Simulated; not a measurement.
Crystal: EuNiGe3.

```
Eu Ge Ni
1.0
    -2.16576    2.16576    4.90648
     2.16576   -2.16576    4.90648
     2.16576    2.16576   -4.90648
Eu Ge Ni
1 3 1
Direct
  0.00163 0.00163 0.00000
  0.58318 0.58318 0.00000
  0.74737 0.24737 0.50000
  0.24737 0.74737 0.50000
  0.34594 0.34594 0.00000
```

The cell is a database's computed one.

Base run:

| Item | Value |
| --- | --- |
| Program | unnamed code |
| Functional | PBEsol |
| Potentials or basis | built-in PAW |
| Cutoff | 420 eV |
| Density cutoff | 1680 eV |
| k mesh | 9 × 9 × 9 |
| Occupations | fermi-dirac, width 0.05 eV |
| Spin | collinear spin, ferromagnetic start |
| Starting moments | [7.0, 0.0, 0.0, 0.0, 1.0] μB |

Its results: band gap on the k mesh none (metal or under the smearing width); pressure -2.7 GPa; net moment 6.75 μB per cell; site moments Eu +6.67; Ge -0.01; Ni -0.02 μB; largest force 0.171 eV/Å.

**Question.** The run is repeated on the same cell with these changes: hubbard terms from none to Eu f U = 6 eV, Ni d U = 4 eV; hubbard projectors from none to ortho-atomic (the default). What comes out?

**Answer.** Band gap on the k mesh none (metal or under the smearing width); pressure -1.1 GPa; net moment 6.97 μB per cell; site moments Eu +6.88; Ge -0.01; Ni -0.02 μB; largest force 0.105 eV/Å.

Caveats: spin-orbit coupling is left out, which moves the levels of the heavy elements; the PAW data sets come from PBE, with cores solved anew for the run's functional, which leaves a small shift of forces and pressure; without U or exact exchange the f levels are misplaced, which can close gaps and shift moments and volumes (some runs); the magnetic or orbital state may not be the lowest (some runs).

Not every run made on this cell is shown here.

Wall times with 5 atoms in the input: PBEsol+U band structure, 97 s on 2 threads of Intel Xeon Platinum 8581C (Emerald Rapids); PBEsol band structure, 2.8 min on 2 threads of Arm Neoverse V1. Launch command of the longer: `dft run input.yaml --threads 2 --pin off --max-ram 5632MiB --backend cpu --events-out ev --progress --plain --runs-dir out`. This isn't a like-for-like benchmark. The hosts were shared with other jobs. The program was a development build.
